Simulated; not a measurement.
NiS:

```
Ni S
1.0
     3.42500    0.00000    0.00000
    -1.71250    2.96614    0.00000
     0.00000    0.00000    5.34000
Ni S
2 2
Cartesian
  0.0000 0.0000 2.6700
  0.0000 0.0000 0.0000
  1.7125 0.9887 4.0050
  0.0000 1.9774 1.3350
```

Base run:

- Program: an electronic-structure code
- Functional: r2SCAN
- Potentials or basis: built-in PAW
- Cutoff: 500 eV (not typed: the program's choice for these potentials)
- k mesh: 9 × 9 × 5
- Occupations: fermi-dirac, width 0.05 eV
- Spin: collinear spin, ferromagnetic start
- Starting moments: [1.0, 1.0, 0.0, 0.0] μB

Its results: band gap on the k mesh 0.71 eV, indirect (least direct gap 0.94 eV); pressure 4.2 GPa; net moment 0.00 μB per cell; site moments Ni -1.16, +1.16; S +0.00 μB.

**Question.** The run is repeated on the same cell with these changes: functional from r2SCAN to LDA; cutoff from 500 eV (not typed: the program's choice for these potentials) to 420 eV (not typed: the program's choice for these potentials); hubbard terms from none to Ni d U = 2 eV; hubbard projectors from none to ortho-atomic (the default). What comes out?

**Answer.** Band gap on the k mesh none (metal or under the smearing width); pressure -9.4 GPa; net moment 0.00 μB per cell; site moments Ni -0.72, +0.72; S +0.00 μB.

Several settings changed at once, so the effect can't be laid on one alone.

Caveats: the magnetic or orbital state may not be the lowest; the PAW data sets come from PBE, with cores solved anew for the run's functional, which leaves a small shift of forces and pressure; the starting moments weren't kept; the k mesh misses the band edges, so the gap on the mesh is wider than the one along the path (some runs).

Wall-clock times with 4 atoms in the input: LDA+U band structure, 57 s; r2SCAN band structure, 1.7 min. They ran on 2 threads of Arm Neoverse V1. Launch command: `dft run input.yaml --threads 2 --pin off --max-ram 5120MiB --backend cpu --events-out ev --progress --plain --runs-dir out`. This isn't a like-for-like benchmark. The hosts were shared, so the times are rough. The program was a development build.
